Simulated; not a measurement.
Relaxing NbPd2

Level of theory: DFT PBE, scalar-relativistic, plane waves, PAW. Settings: 420 eV cutoff, 12×10×4 k-mesh, Gaussian smearing of 0.10 eV, no spin polarisation.

What was changed: biaxial strain in the a-b plane, c and atoms relaxed: -1.0 %.

Input:

```yaml
crystal:
  lattice:
    - [2.8206974097, 0.0, 0.0]
    - [0.0, 3.9130361876, 0.0]
    - [0.0, 0.0, 8.5165476009]
  atoms:
    - { symbol: Nb, position: [0.0, 0.0, 0.0] }
    - { symbol: Nb, position: [0.5, 0.5, 0.5] }
    - { symbol: Pd, position: [0.0, 0.0, 0.6659161629] }
    - { symbol: Pd, position: [0.5, 0.5, 0.8340838371] }
    - { symbol: Pd, position: [0.5, 0.5, 0.1659161629] }
    - { symbol: Pd, position: [0.0, 0.0, 0.3340838371] }
basis:
  ecutwfc: 420
kpoints:
  mp_grid: { grid: [12, 10, 4] }
hamiltonian:
  xc: pbe
scf:
  occupations: { method: gaussian, width: 0.1 }
output:
  forces: true
  stress: true
  eigenvalues: true
relax:
  adjacent_minimum: "off"
  f_tol: 0.008
  max_steps: 40
  cell: { stress_tol: 0.05, fix: [a, b, gamma] }
```

F is the free energy. Steps run on the plane waves of an earlier cell, but the last one, and at times one on the way, on a freshly chosen basis, so a repeated geometry can differ a little in energy. The held parts of the cell keep their stress, so P needn't end at zero.

Steps:

```csv
step,F − F(1) (eV),largest force component (eV/Å),V (Å³/atom),P (GPa)
1,0.0000,0.034,15.667,2.84
2,-0.0001,0.005,15.742,1.92
3,-0.0007,0.003,15.706,2.36
4,-0.0007,0.003,15.706,2.36
```

Relaxed structure:

```
CELL_PARAMETERS angstrom
2.82070 0.00000 0.00000
0.00000 3.91304 0.00000
0.00000 0.00000 8.53796
ATOMIC_POSITIONS crystal
Nb 0.00000 0.00000 0.00000
Nb 0.50000 0.50000 0.50000
Pd 0.00000 0.00000 0.66552
Pd 0.50000 0.50000 0.83448
Pd 0.50000 0.50000 0.16552
Pd 0.00000 0.00000 0.33448
```

The structure is orthorhombic, space group Immm (No. 71). Conventional cell: a = 2.821 Å, b = 3.913 Å, c = 8.538 Å, α = 90.00°, β = 90.00°, γ = 90.00°. Around Nb (site symmetry mmm) lie 10 Pd at 2.80 to 2.86 Å and 2 Nb at 2.82 Å. Pd (site symmetry mm2) has 5 Nb at 2.80 to 2.86 Å and 7 Pd at 2.81 to 2.83 Å as nearest neighbours.

The run converged. The run took of the order of 2.7 core-minutes.